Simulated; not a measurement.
Method: DFT PBE, scalar-relativistic, plane waves, PAW. Settings: cutoff 420 eV, Γ-centred meshes spaced at most about 0.3 Å⁻¹, and about 0.25 Å⁻¹ or finer for metals (2π included), Gaussian smearing. Spin is collinear in cells that carry moments; the others ran without spin or lost their moments.

These are static total energies at zero pressure.

Two relaxed structures of TiSeS:

A. (no moments)

```
CELL_PARAMETERS angstrom
3.47863 0.00000 0.00000
-1.73931 3.01258 0.00000
0.00000 0.00000 6.71741
ATOMIC_POSITIONS crystal
Ti 0.33333 0.66667 0.98580
Se 0.66667 0.33333 0.22743
S 0.00000 0.00000 0.78677
```

B. (parallel moments up to 0.7 μB)

```
CELL_PARAMETERS angstrom
4.02204 0.00000 0.00000
-2.01102 3.48319 0.00000
0.00000 0.00000 10.21765
ATOMIC_POSITIONS crystal
Ti 0.33333 0.66667 0.25000
Ti 0.66667 0.33333 0.75000
Se 0.00000 0.00000 0.00000
Se 0.00000 0.00000 0.50000
S 0.00000 0.00000 0.25000
S 0.00000 0.00000 0.75000
```

Question: Which would you expect to be lower, and how large is the difference?

Answer: A is lower, by 1.01 eV/atom. A has space group P3m1 (No. 156), 23.5 Å³/atom and no gap on its mesh; B has space group P6_3/mmc (No. 194), 23.9 Å³/atom and no gap. Counting S or Se atoms around Ti (for each partner element, those within 1.25 times its shortest distance or 1.15 times the sum of covalent radii, where it is the nearest in units of that sum or under 1.3; a plus sign parts groups by distance over the sum of covalent radii), A has Ti 6 and B has Ti 3+6. Their magnetic states differ too. In A, Ti has 3 S at 2.41 Å and 3 Se at 2.58 Å; around Se lie 3 Ti at 2.58 Å; S has 3 Ti at 2.41 Å. In B, around Ti lie 3 S at 2.32 Å and 6 Se at 3.45 Å; Se is surrounded by 2 S at 2.55 Å; around S lie 3 Ti at 2.32 Å and 2 Se at 2.55 Å. Origin: A, reached from a Materials Project cell; B, invented.

Weakly bound directions are ill-defined at this level, which has no dispersion term (P3m1), and this can change margins and order among such cells. The zero gap of P3m1, P6_3/mmc may come from the functional, which often closes small gaps. Another magnetic order may lie lower. Cells relaxed within their symmetry can be saddle points.
